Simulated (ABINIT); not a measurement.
TiPt:

```
CELL_PARAMETERS angstrom
3.19200 0.00000 0.00000
0.00000 3.19200 0.00000
0.00000 0.00000 3.19200
ATOMIC_POSITIONS crystal
Pt 0.00000 0.00000 0.00000
Ti 0.50000 0.50000 0.50000
```

| Quantity | Value |
| --- | --- |
| Program | ABINIT 10.8.3 (patched build) |
| Task | single point |
| Functional | PBE |
| Potentials or basis | JTH PAW PBE v2.0 |
| Cutoff | 435 eV |
| k mesh | 8 × 8 × 8 |
| Occupations | fermi-dirac, width 0.05 eV |
| Spin | no spin polarisation |

On this cell: pressure -1.8 GPa; largest force zero by symmetry; band gap on the k mesh none (metal or under the smearing width).

The same run follows on a disturbed copy (atoms moved at random, drawn with an rms of 0.05 Å):

```
Pt Ti
1.0
     3.19200    0.00000    0.00000
     0.00000    3.19200    0.00000
     0.00000    0.00000    3.19200
Pt Ti
1 1
Cartesian
  -0.0107 0.0421 -0.0103
  1.5562 1.6308 1.5522
```

Problem. What changes?

Solution. The energy (extrapolated to zero smearing) moves by +1.1 meV/atom; pressure -1.8 GPa; largest force 0.111 eV/Å; band gap on the k mesh none (metal or under the smearing width).

Forces on the atoms (eV/Å):
```
Pt  -0.072 -0.018 -0.083
Ti   0.072  0.018  0.083
```

Cost: of two timed runs behind this (PBE single point; inputs of 2 atoms), the shorter took 17 s of wall time and the longer 86 s, on one thread of Intel Xeon 6975P-C (Granite Rapids). Launch command: `abinit run.abi > log 2>&1`. The hosts were shared, so the times are rough.
